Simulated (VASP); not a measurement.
Here is a VASP 6.6.1 calculation.

Contents of INCAR:

```
PREC = Accurate
ENCUT = 600
EDIFF = 1E-6
ISMEAR = -1
SIGMA = 0.05
LREAL = False
LASPH = True
NELM = 100
ALGO = Normal
ISIF = 3
LWAVE = False
LCHARG = False
ISPIN = 2
MAGMOM = 0 4
LORBIT = 11
LMAXMIX = 4
GGA = PS
IVDW = 11
IBRION = 2
NSW = 40
EDIFFG = -0.02
```

KPOINTS

```
Automatic mesh
0
Gamma
  9 9 7
```

The input POSCAR:

```
MnPt
1.0
    2.8300000000      0.0000000000      0.0000000000
    0.0000000000      2.8300000000      0.0000000000
    0.0000000000      0.0000000000      3.6600000000
Pt Mn
1 1
Direct
    0.5000000000      0.5000000000      0.5000000000
    0.0000000000      0.0000000000      0.0000000000
```

Potentials or basis: VASP PAW PBE potentials, release 64 (Pt, Mn_pv).

Launch:

```bash
$ cat potpaw_PBE.64/Pt/POTCAR potpaw_PBE.64/Mn_pv/POTCAR > POTCAR
$ mpirun -np 1 vasp_std > vasp.out
```

What does it give for the relaxed volume?

13.88 Å³/atom.

Estimate the band gap on the k mesh.

none (metal or under the smearing width).

The path:
| step | energy change (eV) | largest force (eV/Å) | pressure (GPa) | volume (Å³) |
| --- | --- | --- | --- | --- |
| 1 | 0.0000 | 0.0000 | -8.84 | 29.31 |
| 2 | 0.0195 | 0.0000 | 12.04 | 26.01 |
| 3 | -0.0469 | 0.0000 | -0.22 | 27.78 |
| 4 | -0.0469 | 0.0000 | -0.07 | 27.74 |
| 5 | -0.0469 | 0.0000 | 0.25 | 27.71 |
| 6 | -0.0470 | 0.0000 | -0.28 | 27.79 |
| 7 | -0.0470 | 0.0000 | -0.17 | 27.76 |
| 8 | -0.0470 | 0.0000 | -0.02 | 27.76 |

Caveat: the PAW data sets were made with another functional, which shifts forces and pressure a little; pairwise dispersion overbinds metals, which lowers pressure and volume. The run has no spin-orbit coupling, so splittings on Pt are missing.

Timing: the PBEsol+D3 cell relaxation behind this (2 atoms in its input) took 4.3 min of wall time on one MPI rank of Intel Xeon Platinum 8375C (Ice Lake). The host was shared, so the time is rough.
